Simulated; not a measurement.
Runs of the program on GaSe. Symmetry: R3m, No. 160, trigonal system. The conventional cell has a = 3.774 Å, b = 3.774 Å, c = 26.114 Å, α = 90.00°, β = 90.00°, γ = 120.00°. Se (site symmetry 3m) has 3 Ga at 2.47 Å as nearest neighbours. Se (site symmetry 3m) has 3 Ga at 2.47 Å as nearest neighbours. Around Ga (site symmetry 3m) lie 1 Ga at 2.44 Å and 3 Se at 2.47 Å. Ga (site symmetry 3m) has 1 Ga at 2.44 Å and 3 Se at 2.47 Å as nearest neighbours. Measurements of this composition are mostly on another form, of space group No. 187.

```tsv
task	level	points for each segment of the path	gap on the mesh (eV)	pressure (GPa)	V0 of scaled cells (Å³/atom)	B0 (GPa)	largest force (eV/Å)
equation of state	LDA	-	-	-	(c)	58	-
band structure	LDA	14	1.11	-2.3	-	-	0.14
equation of state	PBEsol	-	-	-	26.57	(a)	-
single point	PBEsol	-	1.26	(b)	-	-	0.05
```

Alike in all rows: potentials or basis built-in PAW; no spin polarisation; cell as given; k mesh 8 × 8 × 8; cutoff (eV) 420; smearing fermi-dirac 0.05 eV.

**Question.** Estimate the missing entries.

**Answer.** (a) 54; (b) -0.5; (c) 25.72.

Caveats: the cell was scaled at fixed shape and fractional positions, which overstates the stiffness of a crystal with free parameters, most of all of layers and chains (some runs); the PAW data sets come from PBE, with cores solved anew for the run's functional, which leaves a small shift of forces and pressure (some runs).

A k mesh can miss the band edges, and the runs leave out spin-orbit coupling on Ga, Se.

Wall times with 4 atoms in the input: PBEsol single point, 15 s; LDA band structure, 57 s; LDA equation of state, 1.7 min; PBEsol equation of state, 2.1 min. They ran on one thread of Intel Xeon at 2.3 GHz. Each time covers all that its run computed. The hosts were shared, and the program was a development build.
